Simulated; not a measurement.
## Ge on a Ga site in Ga2O3

These are results of DFT PBE, scalar-relativistic, plane waves, PAW, not measurements. Settings: 420 eV cutoff, 2×2×2 k-mesh, shifted by half a step, Gaussian smearing of 0.01 eV, collinear spin.

Host crystal, relaxed:

```
Ga O
1.0
     6.22710   -1.54165    0.00622
     6.22710    1.54165    0.00622
    -1.39798    0.00000    5.70894
Ga O
4 6
Direct
  0.34150 0.34150 0.68582
  0.65850 0.65850 0.31418
  0.91007 0.91007 0.20527
  0.08993 0.08993 0.79473
  0.50398 0.50398 0.74331
  0.49602 0.49602 0.25669
  0.82630 0.82630 0.43567
  0.17370 0.17370 0.56433
  0.16351 0.16351 0.10920
  0.83649 0.83649 0.89080
```

Supercell of 60 atoms, rows in host cell vectors: -1 2 1; -2 1 -1; 1 -2 1. Atoms relax at the host's cell from a start displaced at random by 0.06 Å near the defect, so other minima may exist. The cell is small, so energies carry finite-size errors of tenths of an eV. The host's Kohn–Sham gap is 2.01 eV. Atoms are taken from and returned to the elements' standard states.

Starting moments were lost in some runs.

Defect: Ge on a Ga site set at (0.341, 0.341, 0.686) of the host cell. Before relaxation its nearest neighbours are 3 O at 1.97 Å, 1 O at 2.04 Å, 2 O at 2.11 Å.

```json
{"charge": "0", "E_f at the valence band top (eV)": "1.79", "moment (μB)": "0.00", "largest move (Å)": "0.07", "atoms near the site": "2 O at 1.91 Å, 1 O at 1.93 Å, 1 O at 1.98 Å, 2 O at 2.03 Å"}
```

Cost: 2 runs of about 54 core-minutes in all, on Intel Xeon Processor @ 2.50GHz (Skylake/Cascade Lake) (shared hosts).